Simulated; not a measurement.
**CuNi: course of a relaxation**

All numbers below come from DFT PBE, scalar-relativistic, plane waves, PAW. Settings: 420 eV cutoff, 21×21×10 k-mesh, Gaussian smearing of 0.10 eV, no spin polarisation.

What was changed in AgPt: Ag → Cu, Pt → Ni on all its sites, cell and atoms relaxed.

Input:

```yaml
crystal:
  lattice:
    - [2.5005622034, 0.0, 0.0]
    - [-1.2502811017, 2.1655503919, 0.0]
    - [0.0, 0.0, 4.1882719991]
  atoms:
    - { symbol: Cu, position: [0.0, 0.0, 0.5] }
    - { symbol: Ni, position: [0.6666666667, 0.3333333333, 0.0] }
basis:
  ecutwfc: 420
kpoints:
  mp_grid: { grid: [21, 21, 10] }
hamiltonian:
  xc: pbe
scf:
  occupations: { method: gaussian, width: 0.1 }
output:
  forces: true
  stress: true
  eigenvalues: true
relax:
  adjacent_minimum: "off"
  f_tol: 0.01
  max_steps: 60
  cell: { stress_tol: 0.1 }
```

F is the free energy. Steps run on the plane waves of an earlier cell, but the last one, and at times one on the way, on a freshly chosen basis, so a repeated geometry can differ a little in energy.

Steps:

```
step F − F(1) (eV) largest force component (eV/Å) V (Å³/atom) P (GPa)
   1         0.0000                           0.000       11.340     0.05
   2        -0.0004                           0.000       11.339     0.04
   3        -0.0007                           0.000       11.341     0.00
   4        -0.0007                           0.000       11.341     0.00
```

Relaxed structure:

```
CELL_PARAMETERS angstrom
2.50737 0.00000 0.00000
-1.25369 2.17145 0.00000
0.00000 0.00000 4.16580
ATOMIC_POSITIONS crystal
Cu 0.00000 0.00000 0.50000
Ni 0.66667 0.33333 0.00000
```

Symmetry: P-6m2, No. 187, hexagonal system. Conventional cell: a = 2.507 Å, b = 2.507 Å, c = 4.166 Å, α = 90.00°, β = 90.00°, γ = 120.00°. Around Cu (site symmetry -6m2) lie 6 Cu at 2.51 Å and 6 Ni at 2.54 Å. Around Ni (site symmetry -6m2) lie 6 Ni at 2.51 Å and 6 Cu at 2.54 Å.

The run converged. The run took of the order of 25 core-seconds.